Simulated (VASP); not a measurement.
Input of a VASP 6.6.1 run:

INCAR

```
SYSTEM = GeSe
AGGAC    = 0.0          
ALGO     = Normal         ! electronic algorithm
DIPOL    = 0.5 0.5 0.500
EDIFF    = 1E-6           ! SCF threshold, eV
ENCUT    = 520            ! plane-wave cutoff, eV
GGA      = MK             ! functional
ICORELEVEL= 1            
IDIPOL   = 3            
ISIF     = 2              ! what is computed and relaxed
ISMEAR   = 0              ! smearing method
KPAR     = 4            
LASPH    = .TRUE.         ! aspherical terms in the spheres
LCHARG   = .FALSE.        ! write CHGCAR
LDIPOL   = .TRUE.       
LREAL    = .FALSE.        ! projectors in reciprocal space
LUSE_VDW = .TRUE.       
LVACPOTAV= .TRUE.       
LVHAR    = .TRUE.       
LWAVE    = .FALSE.        ! write WAVECAR
NELM     = 80             ! most SCF steps
PARAM1   = 0.1234       
PARAM2   = 0.711357     
PREC     = Accurate       ! precision mode
SIGMA    = 0.03           ! smearing width, eV
ZAB_VDW  = -1.8867
```

The input KPOINTS:

```
k-points
0
G
  7 6 1
  0 0 0
```

File POSCAR:

```
GeSe
1.0
    3.8897890000      0.0000000000      0.0000000000
    0.0000000000      4.3858030000      0.0000000000
    0.0000000000      0.0000000000     28.7778724900
Ge Se
6 6
Direct
    0.2500000000      0.1107220000      0.2606169000
    0.7500000000      0.6107220000      0.3572969300
    0.2500000000      0.3892780000      0.4516599900
    0.7500000000      0.8892780000      0.5483400100
    0.2500000000      0.1107220000      0.6427030700
    0.7500000000      0.6107220000      0.7393831000
    0.7500000000      0.5042900000      0.2688650000
    0.2500000000      0.0042900000      0.3490488400
    0.7500000000      0.9957100000      0.4599080800
    0.2500000000      0.4957100000      0.5400919200
    0.7500000000      0.5042900000      0.6509511600
    0.2500000000      0.0042900000      0.7311350000
```

Potentials or basis: VASP PAW PBE potentials, release 64 (Ge_d, Se).

Launch:

```console
$ cat potpaw_PBE.64/Ge_d/POTCAR potpaw_PBE.64/Se/POTCAR > POTCAR
$ mpirun -np 4 vasp_std > vasp.out
```

(1) What does it give for the band gap on the k mesh?

(2) Predict the ionisation potential of the upper face.

(3) Predict the largest force.

## Answers

(1) 0.90 eV, indirect (least direct gap 1.01 eV).

(2) 4.80 eV.

(3) 0.223 eV/Å.

Caveat: the PAW data sets were made with another functional, which shifts forces and pressure a little.

Run time: the rev-vdW-DF2 single point behind this (12 atoms in its input) took 9.4 min on 4 MPI ranks of Intel Xeon 6975P-C (Granite Rapids). The host was shared with other jobs.
